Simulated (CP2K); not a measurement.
# LaSb (Fm-3m) in CP2K: equation of state

Aim: energy against volume of LaSb in PBE, for its equilibrium volume and stiffness.

Everything below comes from runs of CP2K 2026.2. Logs are shortened: lines on timing, memory, paths and dates and some standing lists are left out, and cuts for length are marked.

### 1 Starting point

Symmetry: Fm-3m, No. 225, cubic system. Conventional cell: a = 6.490 Å, b = 6.490 Å, c = 6.490 Å, α = 90.00°, β = 90.00°, γ = 90.00°. Around La (site symmetry m-3m) lie 6 Sb at 3.24 to 3.25 Å. Sb (site symmetry m-3m) is surrounded by 6 La at 3.24 to 3.25 Å.

### 2 Single point, PBE, 34.17 Å³/atom

Input file lasb_eos.inp:

```
&GLOBAL
  PROJECT lasb_eos
  RUN_TYPE ENERGY_FORCE
  PRINT_LEVEL LOW
&END GLOBAL
&FORCE_EVAL
  METHOD QS
  STRESS_TENSOR ANALYTICAL
  &DFT
    BASIS_SET_FILE_NAME BASIS_MOLOPT_UCL
    BASIS_SET_FILE_NAME BASIS_MOLOPT_UZH
    POTENTIAL_FILE_NAME GTH_POTENTIALS
    &MGRID
      CUTOFF 450
      REL_CUTOFF 60
      NGRIDS 4
    &END MGRID
    &QS
      METHOD GPW
      EPS_DEFAULT 1.0E-10
    &END QS
    &KPOINTS
      SCHEME MONKHORST-PACK 7 7 7
      GAMMA_CENTERED T
      SYMMETRY T
      SYMMETRY_BACKEND SPGLIB
    &END KPOINTS
    &SCF
      SCF_GUESS ATOMIC
      EPS_SCF 1.0E-6
      MAX_SCF 100
      ADDED_MOS 15
      CHOLESKY OFF
      EPS_EIGVAL 1.0E-7
      &DIAGONALIZATION ON
        ALGORITHM STANDARD
      &END DIAGONALIZATION
      &MIXING ON
        METHOD BROYDEN_MIXING
        ALPHA 0.4
        BETA 1.5
        NBUFFER 8
      &END MIXING
      &SMEAR ON
        METHOD FERMI_DIRAC
        ELECTRONIC_TEMPERATURE [K] 580.226
      &END SMEAR
    &END SCF
    &XC
      &XC_FUNCTIONAL
        &GGA_X_PBE
        &END GGA_X_PBE
        &GGA_C_PBE
        &END GGA_C_PBE
      &END XC_FUNCTIONAL
    &END XC
    &PRINT
      &KPOINTS ON
      &END KPOINTS
      &MULLIKEN ON
      &END MULLIKEN
      &MO ON
        ENERGIES T
        OCCUPATION_NUMBERS T
        &EACH
          QS_SCF 0
        &END EACH
        ADD_LAST NUMERIC
      &END MO
    &END PRINT
  &END DFT
  &SUBSYS
    &CELL
      ABC 4.5891230099 4.5891230100 4.5891230099
      ALPHA_BETA_GAMMA 59.9999999990 59.9999999993 59.9999999997
      PERIODIC XYZ
    &END CELL
    &COORD
      La  0.0000000000 0.0000000000 0.0000000000
      Sb  4.5891230099 2.6495314051 1.8735016235
    &END COORD
    &KIND La
      BASIS_SET TZVP-MOLOPT-SR-GTH-q11
      POTENTIAL GTH-PBE-q11
    &END KIND
    &KIND Sb
      BASIS_SET TZVP-MOLOPT-PBE-GTH-q5
      POTENTIAL GTH-PBE-q5
      POTENTIAL_FILE_NAME POTENTIAL_UZH
    &END KIND
    &PRINT
      &ATOMIC_COORDINATES ON
      &END ATOMIC_COORDINATES
      &CELL ON
      &END CELL
      &SYMMETRY ON
      &END SYMMETRY
    &END PRINT
  &END SUBSYS
  &PRINT
    &FORCES ON
    &END FORCES
    &STRESS_TENSOR ON
    &END STRESS_TENSOR
  &END PRINT
&END FORCE_EVAL
```

Potentials or basis: GTH_POTENTIALS La GTH-PBE-q11; POTENTIAL_UZH Sb GTH-PBE-q5; TZVP-MOLOPT-SR-GTH, TZVP-MOLOPT-PBE-GTH basis.

Run with:

```
> OMP_NUM_THREADS=1 cp2k.psmp -i lasb_eos.inp -o lasb_eos.out
```

lasb_eos.out:

```text

 CP2K| version string:                                       CP2K version 2026.2
 CP2K| Input file name                                              lasb_eos.inp

 GLOBAL| Force Environment number                                              1
 GLOBAL| Basis set file name                                    BASIS_MOLOPT_UCL
 GLOBAL| Potential file name                                      GTH_POTENTIALS
 GLOBAL| MM Potential file name                                     MM_POTENTIAL
 GLOBAL| Coordinate file name                                      __STD_INPUT__
 GLOBAL| Method name                                                        CP2K
 GLOBAL| Project name                                                   lasb_eos
 GLOBAL| Run type                                                   ENERGY_FORCE
 GLOBAL| FFT library                                                       FFTW3
[... 6 lines left out ...]
 GLOBAL| Total number of message passing processes                             1
 GLOBAL| Number of threads for this process                                    1
 GLOBAL| CPU model name                                                  UNKNOWN

 CELL| Volume [angstrom^3]:                                            68.339862
 CELL| Vector a [angstrom]:       4.589     0.000     0.000   |a| =     4.589123
 CELL| Vector b [angstrom]:       2.295     3.974     0.000   |b| =     4.589123
 CELL| Vector c [angstrom]:       2.295     1.325     3.747   |c| =     4.589123
 CELL| Angle (b,c), alpha [degree]:                                    60.000000
 CELL| Angle (a,c), beta  [degree]:                                    60.000000
 CELL| Angle (a,b), gamma [degree]:                                    60.000000
 CELL| Numerically orthorhombic:                                              NO
 CELL| Periodicity                                                           XYZ

 CELL_REF| Volume [angstrom^3]:                                        68.339862
 CELL_REF| Vector a [angstrom     4.589     0.000     0.000   |a| =     4.589123
 CELL_REF| Vector b [angstrom     2.295     3.974     0.000   |b| =     4.589123
 CELL_REF| Vector c [angstrom     2.295     1.325     3.747   |c| =     4.589123
 CELL_REF| Angle (b,c), alpha [degree]:                                60.000000
 CELL_REF| Angle (a,c), beta  [degree]:                                60.000000
 CELL_REF| Angle (a,b), gamma [degree]:                                60.000000
 CELL_REF| Numerically orthorhombic:                                          NO
 CELL_REF| Periodicity                                                       XYZ
[... 12 lines left out ...]
                             - Atoms:                                          2
                             - Shell sets:                                     2
                             - Shells:                                        18
                             - Primitive Cartesian functions:                 11
                             - Cartesian basis functions:                     59
                             - Spherical basis functions:                     52

  Maximum angular momentum of- Orbital basis functions:                        3
                             - Local part of the GTH pseudopotential:          2
                             - Non-local part of the GTH pseudopotential:      4

 MODULE QUICKSTEP: ATOMIC COORDINATES IN ANGSTROM

   Atom Kind Element         X             Y             Z       Z(eff)     Mass
      1    1 La   57      0.000000      0.000000      0.000000  11.0000 138.9055
      2    2 Sb   51      4.589123      2.649531      1.873502   5.0000 121.7600

 Crystal Symmetry Information
       International Symbol:                                               Fm-3m
       Point Group Symbol:                                                  m-3m
       Schoenflies Symbol:                                                  Oh^5
       Number of Symmetry Operations:                                         48

 SCF PARAMETERS         Density guess:                                    ATOMIC
                        --------------------------------------------------------
                        max_scf:                                             100
[... 7 lines left out ...]
                        --------------------------------------------------------
                        level_shift [a.u.]:                             0.000000
                        added MOs                                        15    0
                        --------------------------------------------------------
                        Mixing method:                            BROYDEN_MIXING
[... 11 lines left out ...]
 *******************************************************************************
 BRILLOUIN| K-point scheme                                        Monkhorst-Pack
[... 28 lines left out ...]

 SCF WAVEFUNCTION OPTIMIZATION

  Step     Update method      Time    Convergence         Total energy    Change
  ------------------------------------------------------------------------------
     1 NoMix/Diag. 0.40E+00    3.4     1.25838413       -37.5020199653 -3.75E+01
     2 Broy./Diag. 0.40E+00    4.1     0.01399114       -37.3133551461  1.89E-01
     3 Broy./Diag. 0.40E+00    4.2     0.04555404       -37.2938879506  1.95E-02
     4 Broy./Diag. 0.40E+00    4.2     0.00500021       -37.2871318890  6.76E-03
     5 Broy./Diag. 0.40E+00    4.2     0.00537747       -37.2933874450 -6.26E-03
     6 Broy./Diag. 0.40E+00    4.2     0.00135537       -37.2954999612 -2.11E-03
     7 Broy./Diag. 0.40E+00    4.2     0.00052132       -37.2970858664 -1.59E-03
     8 Broy./Diag. 0.40E+00    4.2     0.00018813       -37.2977050778 -6.19E-04
     9 Broy./Diag. 0.40E+00    4.2     0.00003753       -37.2980880981 -3.83E-04
    10 Broy./Diag. 0.40E+00    4.2     0.00006493       -37.2982305719 -1.42E-04
    11 Broy./Diag. 0.40E+00    4.2     0.00000174       -37.2982939238 -6.34E-05
    12 Broy./Diag. 0.40E+00    4.2     0.00000128       -37.2983079986 -1.41E-05
    13 Broy./Diag. 0.40E+00    4.2     0.00000058       -37.2983109743 -2.98E-06

  *** SCF run converged in    13 steps ***

  Electronic density on regular grids:        -15.9999999997        0.0000000003
  Core density on regular grids:               15.9999999969       -0.0000000031
  Total charge density on r-space grids:       -0.0000000028
  Total charge density g-space grids:          -0.0000000028

  Overlap energy of the core charge distribution:               0.00000000000074
  Self energy of the core charge distribution:                -75.75405144160817
  Core Hamiltonian energy:                                     15.02855902184949
  Hartree energy:                                              29.21912838486510
  Exchange-correlation energy:                                 -5.79183639088272
  Electronic entropic energy:                                  -0.00011054865309
  Fermi energy:                                                 0.24249987889035

  Total energy:                                               -37.29831097428283
  Total energy (extrapolated to T->0):                        -37.29825569995629

 MO| EIGENVALUES AND OCCUPATION NUMBERS FOR K POINT 1
 MO|
 MO|  Index      Eigenvalue [a.u.]        Eigenvalue [eV]             Occupation
 MO|      1              -0.994679             -27.066579               2.000000
 MO|      2              -0.374627             -10.194121               2.000000
 MO|      3              -0.363786              -9.899110               2.000000
 MO|      4              -0.363786              -9.899110               2.000000
 MO|      5              -0.041060              -1.117302               2.000000
 MO|      6               0.127015               3.456257               2.000000
[... 15 lines left out ...]
 MO|     22               0.579158              15.759678               0.000000
 MO|     23               0.579158              15.759680               0.000000
 MO| Sum:                                                              16.000000
 MO| E(Fermi):            0.242500 a.u.          6.598757 eV
[... 354 lines left out ...]
 MO|      3              -0.363593              -9.893879               2.000000
 MO|      4              -0.363593              -9.893878               2.000000
 MO|      5              -0.059335              -1.614587               2.000000
 MO|      6               0.162239               4.414743               2.000000
[... 15 lines left out ...]
 MO|     22               0.604837              16.458438               0.000000
 MO|     23               0.628454              17.101111               0.000000
 MO| Sum:                                                              16.000000
 MO| E(Fermi):            0.242500 a.u.          6.598757 eV

 [... the levels of further k-points ...]

 !-----------------------------------------------------------------------------!
                     Mulliken Population Analysis

 #  Atom  Element  Kind  Atomic population                           Net charge
       1     La       1         10.052536                              0.947464
       2     Sb       2          5.947464                             -0.947464
 # Total charge                             16.000000                 -0.000000

 !-----------------------------------------------------------------------------!

 ENERGY| Total FORCE_EVAL ( QS ) energy [hartree]            -37.298311301478300

 FORCES| Atomic forces [hartree/bohr]
 FORCES|   Atom     x               y               z               |f|
 FORCES|      1  1.70082700E-12  2.31171527E-12 -3.56192600E-13   2.89200849E-12
 FORCES|      2 -1.69894603E-12 -2.26726816E-12  3.94578891E-13   2.86052705E-12
 FORCES| Sum     1.88097016E-15  4.44471056E-14  3.83862911E-14
 FORCES| Total atomic force                                       5.87587490E-14

 STRESS| Analytical stress tensor [bar]
 STRESS|                        x                   y                   z
 STRESS|      x        1.97791371976E+04  -2.73742314233E-02  -1.51151126625E-02
 STRESS|      y       -2.73742314233E-02   1.97797747749E+04   4.16354246087E-01
 STRESS|      z       -1.51151126625E-02   4.16354246087E-01   1.97794752742E+04
 STRESS| 1/3 Trace                                             1.97794624156E+04
 STRESS| Determinant                                           7.73826237655E+12

 STRESS| Eigenvectors and eigenvalues of the analytical stress tensor [bar]
 STRESS|                        1                   2                   3
 STRESS| Eigenvalues   1.97791359154E+04   1.97791828032E+04   1.97800685281E+04
 STRESS|      x           0.996834674759      0.072164121563     -0.033361216356
 STRESS|      y           0.068742219765     -0.571556816645      0.817678000541
 STRESS|      z          -0.039939184010      0.817383107794      0.574708375330
```

Run time: 66 s. Hardware: 1 thread of Arm Neoverse V1, shared host; peak memory 0.37 GiB.

Results:

```
Free energy            : -1014.9387 eV
Pressure               : 2.0 GPa
Band gap on the k mesh : none (metal or under the smearing width)
Mulliken charges       : La +0.95; Sb -0.95 e
```

Caveat: Mulliken charges move with the basis; the basis of atomic orbitals isn't converged, which shifts pressures, moduli and gaps.

### 3 Single point, PBE, 33.49 Å³/atom (volume scaled by 0.98)

Changes to lasb_eos.inp since step 2:

```diff
@@ -12,2 +12,3 @@
     POTENTIAL_FILE_NAME GTH_POTENTIALS
+    WFN_RESTART_FILE_NAME previous-RESTART.kp
     &MGRID
@@ -28,3 +29,3 @@
     &SCF
-      SCF_GUESS ATOMIC
+      SCF_GUESS RESTART
       EPS_SCF 1.0E-6
@@ -73,4 +74,4 @@
     &CELL
-      ABC 4.5891230099 4.5891230100 4.5891230099
-      ALPHA_BETA_GAMMA 59.9999999990 59.9999999993 59.9999999997
+      ABC 4.5583225986 4.5583225986 4.5583225986
+      ALPHA_BETA_GAMMA 59.9999999996 59.9999999999 59.9999999998
       PERIODIC XYZ
@@ -79,3 +80,3 @@
       La  0.0000000000 0.0000000000 0.0000000000
-      Sb  4.5891230099 2.6495314051 1.8735016235
+      Sb  4.5583225986 2.6317487794 1.8609274083
     &END COORD
```

Potentials or basis: GTH_POTENTIALS La GTH-PBE-q11; POTENTIAL_UZH Sb GTH-PBE-q5; TZVP-MOLOPT-SR-GTH, TZVP-MOLOPT-PBE-GTH basis.

Run with:

```
> OMP_NUM_THREADS=1 cp2k.psmp -i lasb_eos.inp -o lasb_eos.out
```

It took 85 s on 1 thread of Arm Neoverse V1, shared host; peak memory 0.37 GiB.

Results (log left out):

| Property | Result |
| --- | --- |
| Free energy | -1014.9164 eV |
| Pressure | 3.3 GPa |
| Band gap on the k mesh | none (metal or under the smearing width) |
| Mulliken charges | La +0.93; Sb -0.93 e |

Caveat: Mulliken charges move with the basis; the basis of atomic orbitals isn't converged, which shifts pressures, moduli and gaps.

### 4 Single point, PBE, 34.85 Å³/atom (volume scaled by 1.02)

Changes to lasb_eos.inp since step 3:

```diff
@@ -74,4 +74,4 @@
     &CELL
-      ABC 4.5583225986 4.5583225986 4.5583225986
-      ALPHA_BETA_GAMMA 59.9999999996 59.9999999999 59.9999999998
+      ABC 4.6195154387 4.6195154387 4.6195154387
+      ALPHA_BETA_GAMMA 59.9999999987 59.9999999994 59.9999999995
       PERIODIC XYZ
@@ -80,3 +80,3 @@
       La  0.0000000000 0.0000000000 0.0000000000
-      Sb  4.5583225986 2.6317487794 1.8609274083
+      Sb  4.6195154387 2.6670784821 1.8859092806
     &END COORD
```

Run with:

```
> OMP_NUM_THREADS=1 cp2k.psmp -i lasb_eos.inp -o lasb_eos.out
```

Run time: 82 s. Hardware: 1 thread of Arm Neoverse V1, shared host; peak memory 0.37 GiB.

Results (log left out):

- Free energy: -1014.9505 eV
- Pressure: 0.8 GPa
- Band gap on the k mesh: none (metal or under the smearing width)
- Mulliken charges: La +0.97; Sb -0.97 e

Caveat: Mulliken charges move with the basis; the basis of atomic orbitals isn't converged, which shifts pressures, moduli and gaps.

### 5 Single point, PBE, 32.80 Å³/atom (volume scaled by 0.96)

Changes to lasb_eos.inp since step 4:

```diff
@@ -74,4 +74,4 @@
     &CELL
-      ABC 4.6195154387 4.6195154387 4.6195154387
-      ALPHA_BETA_GAMMA 59.9999999987 59.9999999994 59.9999999995
+      ABC 4.5271002310 4.5271002311 4.5271002311
+      ALPHA_BETA_GAMMA 59.9999999983 59.9999999989 59.9999999994
       PERIODIC XYZ
@@ -80,3 +80,3 @@
       La  0.0000000000 0.0000000000 0.0000000000
-      Sb  4.6195154387 2.6670784821 1.8859092806
+      Sb  4.5271002311 2.6137225371 1.8481809301
     &END COORD
```

Run with:

```
> OMP_NUM_THREADS=1 cp2k.psmp -i lasb_eos.inp -o lasb_eos.out
```

Wall time 65 s (1 thread of Arm Neoverse V1, shared host); peak memory 0.37 GiB.

Results (log left out):

| Item | Value |
| --- | --- |
| Free energy | -1014.8826 eV |
| Pressure | 4.7 GPa |
| Band gap on the k mesh | none (metal or under the smearing width) |
| Mulliken charges | La +0.90; Sb -0.90 e |

Caveat: Mulliken charges move with the basis; the basis of atomic orbitals isn't converged, which shifts pressures, moduli and gaps.

### 6 Single point, PBE, 35.54 Å³/atom (volume scaled by 1.04)

Changes to lasb_eos.inp since step 5:

```diff
@@ -74,4 +74,4 @@
     &CELL
-      ABC 4.5271002310 4.5271002311 4.5271002311
-      ALPHA_BETA_GAMMA 59.9999999983 59.9999999989 59.9999999994
+      ABC 4.6495131328 4.6495131328 4.6495131327
+      ALPHA_BETA_GAMMA 59.9999999994 59.9999999993 59.9999999998
       PERIODIC XYZ
@@ -80,3 +80,3 @@
       La  0.0000000000 0.0000000000 0.0000000000
-      Sb  4.5271002311 2.6137225371 1.8481809301
+      Sb  4.6495131328 2.6843976588 1.8981557879
     &END COORD
```

Potentials or basis: GTH_POTENTIALS La GTH-PBE-q11; POTENTIAL_UZH Sb GTH-PBE-q5; TZVP-MOLOPT-SR-GTH, TZVP-MOLOPT-PBE-GTH basis.

Run with:

```
> OMP_NUM_THREADS=1 cp2k.psmp -i lasb_eos.inp -o lasb_eos.out
```

It took 58 s on 1 thread of Arm Neoverse V1, shared host; peak memory 0.37 GiB.

Results (log left out):

| Item | Value |
| --- | --- |
| Free energy | -1014.9528 eV |
| Pressure | -0.2 GPa |
| Band gap on the k mesh | none (metal or under the smearing width) |
| Mulliken charges | La +0.98; Sb -0.98 e |

Caveat: Mulliken charges move with the basis; the basis of atomic orbitals isn't converged, which shifts pressures, moduli and gaps.

### 7 Single point, PBE, 32.12 Å³/atom (volume scaled by 0.94)

Changes to lasb_eos.inp since step 6:

```diff
@@ -74,4 +74,4 @@
     &CELL
-      ABC 4.6495131328 4.6495131328 4.6495131327
-      ALPHA_BETA_GAMMA 59.9999999994 59.9999999993 59.9999999998
+      ABC 4.4954411517 4.4954411517 4.4954411517
+      ALPHA_BETA_GAMMA 59.9999999988 59.9999999994 59.9999999995
       PERIODIC XYZ
@@ -80,3 +80,3 @@
       La  0.0000000000 0.0000000000 0.0000000000
-      Sb  4.6495131328 2.6843976588 1.8981557879
+      Sb  4.4954411517 2.5954441591 1.8352561651
     &END COORD
```

Run with:

```
> OMP_NUM_THREADS=1 cp2k.psmp -i lasb_eos.inp -o lasb_eos.out
```

It took 68 s on 1 thread of Arm Neoverse V1, shared host; peak memory 0.38 GiB.

The run converged. Its results:

| Item | Value |
| --- | --- |
| Free energy | -1014.8362 eV |
| Pressure | 6.2 GPa |
| Band gap on the k mesh | none (metal or under the smearing width) |
| Mulliken charges | La +0.87; Sb -0.87 e |

Caveat: Mulliken charges move with the basis; the basis of atomic orbitals isn't converged, which shifts pressures, moduli and gaps.

### 8 Single point, PBE, 36.22 Å³/atom (volume scaled by 1.06)

Changes to lasb_eos.inp since step 7:

```diff
@@ -74,4 +74,4 @@
     &CELL
-      ABC 4.4954411517 4.4954411517 4.4954411517
-      ALPHA_BETA_GAMMA 59.9999999988 59.9999999994 59.9999999995
+      ABC 4.6791286646 4.6791286646 4.6791286646
+      ALPHA_BETA_GAMMA 59.9999999990 59.9999999997 59.9999999999
       PERIODIC XYZ
@@ -80,3 +80,3 @@
       La  0.0000000000 0.0000000000 0.0000000000
-      Sb  4.4954411517 2.5954441591 1.8352561651
+      Sb  4.6791286646 2.7014961941 1.9102462782
     &END COORD
```

Run with:

```
> OMP_NUM_THREADS=1 cp2k.psmp -i lasb_eos.inp -o lasb_eos.out
```

Run time: 53 s. Hardware: 1 thread of Arm Neoverse V1, shared host; peak memory 0.37 GiB.

It converged, with:

```
Free energy            : -1014.9466 eV
Pressure               : -1.2 GPa
Band gap on the k mesh : none (metal or under the smearing width)
Mulliken charges       : La +1.00; Sb -1.00 e
```

Caveat: Mulliken charges move with the basis; the basis of atomic orbitals isn't converged, which shifts pressures, moduli and gaps.

### 9 Equation of state, PBE

Potentials or basis: GTH_POTENTIALS La GTH-PBE-q11; POTENTIAL_UZH Sb GTH-PBE-q5; TZVP-MOLOPT-SR-GTH, TZVP-MOLOPT-PBE-GTH basis.

No new run: the results of the series are fitted here.

What came out:

```yaml
Equilibrium_volume: 35.37 Å³/atom
Bulk_modulus: 53 GPa
Pressure_derivative_of_the_bulk_modulus: 3.9
```

Energy against volume, from the lowest point:
| volume (Å³/atom) | energy (meV/atom) |
| --- | --- |
| 32.120 | 58.30 |
| 32.803 | 35.09 |
| 33.487 | 18.21 |
| 34.170 | 7.08 |
| 34.853 | 1.17 |
| 35.537 | 0.00 |
| 36.220 | 3.13 |

Caveat: the basis of atomic orbitals isn't converged, which shifts pressures, moduli and gaps. Spin-orbit coupling is left out, which matters for the levels of La, Sb.
